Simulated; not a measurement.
**Hf3Ge: the effect of strain**

Hf3Ge:

```
CELL_PARAMETERS angstrom
-2.01022 2.01022 4.63807
2.01022 -2.01022 4.63807
2.01022 2.01022 -4.63807
ATOMIC_POSITIONS crystal
Hf 0.50000 0.50000 0.00000
Hf 0.25000 0.75000 0.50000
Hf 0.75000 0.25000 0.50000
Ge 0.00000 0.00000 0.00000
```

The cell comes from a database or a generator and needn't be the stable form of this composition.

Alike in all runs:

```yaml
Program: an electronic-structure code
Task: relaxation of the atoms
Functional: PBEsol
Potentials_or_basis: built-in PAW
Cutoff: "420 eV (not typed: the program's choice for these potentials)"
k_mesh: 7 × 7 × 7
Occupations: fermi-dirac, width 0.05 eV
Spin: no spin polarisation
Kind_of_strain: biaxial
```

Each run relaxes the cell or the atoms first.

Question: One run gave: pressure -11.7 GPa. Which strain did it use?
A. 0
B. -0.01
C. -0.04
D. 0.04
E. -0.02

Answer: D.

| strain | k mesh | pressure (GPa) |
| --- | --- | --- |
| -0.04 | 8 × 8 × 8 | 5.6 |
| -0.02 | 8 × 8 × 8 | 0.0 |
| -0.01 | 8 × 8 × 8 | -2.4 |
| 0 | 8 × 8 × 8 | -4.6 |
| 0.01 | 8 × 8 × 8 | -6.6 |
| 0.02 | 7 × 7 × 7 | -8.5 |
| 0.04 | 7 × 7 × 7 | -11.7 |

Caveats: the relaxation stopped at its first step, so nothing moved; the PAW data sets come from PBE, with cores solved anew for the run's functional, which leaves a small shift of forces and pressure; the thresholds are loose for stress.

Timing: 7 timed runs behind this (PBEsol relaxation; inputs of 4 atoms) took 4.6 to 5.8 s of wall time each (median 5.1 s), on 2 threads of Intel Xeon 6975P-C (Granite Rapids). Launch command: `dft run input.yaml --threads 2 --pin off --max-ram 5632MiB --backend cpu --events-out ev --progress --plain --runs-dir out`. The hosts were shared, and the program was a development build.
